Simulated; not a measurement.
Molecular dynamics on a 1×1×1 supercell (8 atoms) of MgGeP2 (I-42d), relaxed with r2SCAN. Forces come from r2SCAN in a PAW code: Langevin thermostat and barostat (NPT), 1300 K, steps of 1.5 fs. Spin polarisation is off, nuclei are classical, and the run is far too short for thermal averages.

```yaml
crystal:
  lattice:
    - [-2.8806350704, 2.8806350704, 5.3148108]
    - [2.8806350704, -2.8806350704, 5.3148108]
    - [2.8806350704, 2.8806350704, -5.3148108]
  atoms:
    - { symbol: Mg, position: [0.5, 0.5, 0.0] }
    - { symbol: Mg, position: [0.25, 0.75, 0.5] }
    - { symbol: Ge, position: [0.0, 0.0, 0.0] }
    - { symbol: Ge, position: [0.75, 0.25, 0.5] }
    - { symbol: P, position: [0.875, 0.9053542158, 0.5303542158] }
    - { symbol: P, position: [0.375, 0.3446457842, 0.4696457842] }
    - { symbol: P, position: [0.0946457842, 0.625, 0.9696457842] }
    - { symbol: P, position: [0.6553542158, 0.125, 0.0303542158] }
kpoints:
  mp_grid: { grid: [4, 4, 4] }
hamiltonian:
  xc: r2scan
scf:
  occupations: { method: fermi_dirac, width: 0.112 }
md:
  ensemble: npt_langevin
  temperature: 1300
  timestep: 1.5
  n_steps: 40
  initial_velocities: maxwell_boltzmann
  seed: 8694
```

Command: `dft run input.yaml --threads 4 --pin off --max-ram 4608MiB --backend cpu --events-out ev --progress --plain --runs-dir out`. It ended after 7.6 min on 4 threads of Arm Neoverse N1, on a shared host, load about 0.9 per core; peak host memory 1.2 GiB.

```csv
step,t (fs),T (K),free energy F from step 0 (meV/atom),kinetic energy (meV/atom),pressure (GPa),volume (Å³/atom),largest force (eV/Å)
0,0,1138,0.0,147.0,0.72,22.05,0.00
1,1.5,1165,1.1,150.6,0.85,22.05,0.27
2,3,1220,4.4,157.7,1.04,22.04,0.57
3,4.5,1190,10.0,153.8,1.23,22.03,0.87
4,6,1170,17.7,151.2,1.46,22.02,1.17
5,7.5,1129,27.2,145.9,1.67,22.01,1.46
6,9,991,38.0,128.2,1.80,22.01,1.72
7,10.5,813,49.0,105.1,1.87,22.02,1.93
8,12,710,59.9,91.8,1.99,22.04,2.12
9,13.5,627,70.6,81.1,2.14,22.04,2.30
10,15,585,80.5,75.6,2.30,22.04,2.47
11,16.5,471,89.0,60.9,2.40,22.04,2.58
12,18,481,97.0,62.1,2.58,22.03,2.65
13,19.5,424,104.1,54.9,2.68,22.03,2.68
14,21,321,109.5,41.4,2.68,22.04,2.67
15,22.5,306,113.6,39.6,2.70,22.05,2.65
16,24,336,116.6,43.4,2.70,22.07,2.61
17,25.5,382,118.1,49.4,2.67,22.09,2.53
18,27,443,118.2,57.3,2.61,22.11,2.41
19,28.5,482,116.9,62.3,2.49,22.13,2.25
20,30,569,114.3,73.6,2.36,22.17,2.08
21,31.5,521,111.3,67.4,2.08,22.21,1.89
```

The temperature starts at 1138 K, is lowest at step 15 (306 K, 22.5 fs) and ends at 521 K. The thermostat hasn't had time to restore it. The atoms start on their lattice sites with kinetic energy alone, so much of it first passes into potential energy. The first value is 7/8 of the setting, since velocities are drawn without the motion of the centre of mass and T is counted over all atoms. The job's limit cut the run after 21 of 40 steps.

Positions (Å) and forces (eV/Å) at step 21:
```
cell (Å): -2.888 2.888 5.328; 2.888 -2.888 5.328; 2.888 2.888 -5.328
Mg   0.057   0.112   5.238    -0.620  -0.362   0.149
Mg   3.032  -0.016   2.849    -1.112  -0.281  -0.628
Ge  -0.015  -0.074  -0.103    -0.461   0.852   1.459
Ge  -0.066   2.967   2.609     0.899  -0.896  -0.597
P    1.624   1.418   6.678    -0.646   1.305  -0.839
P    1.133   1.538   1.231     0.922  -0.605   0.087
P    4.182   1.098  -1.261     0.866   1.671  -0.184
P   -1.450   1.787   3.892     0.152  -1.684   0.554
```
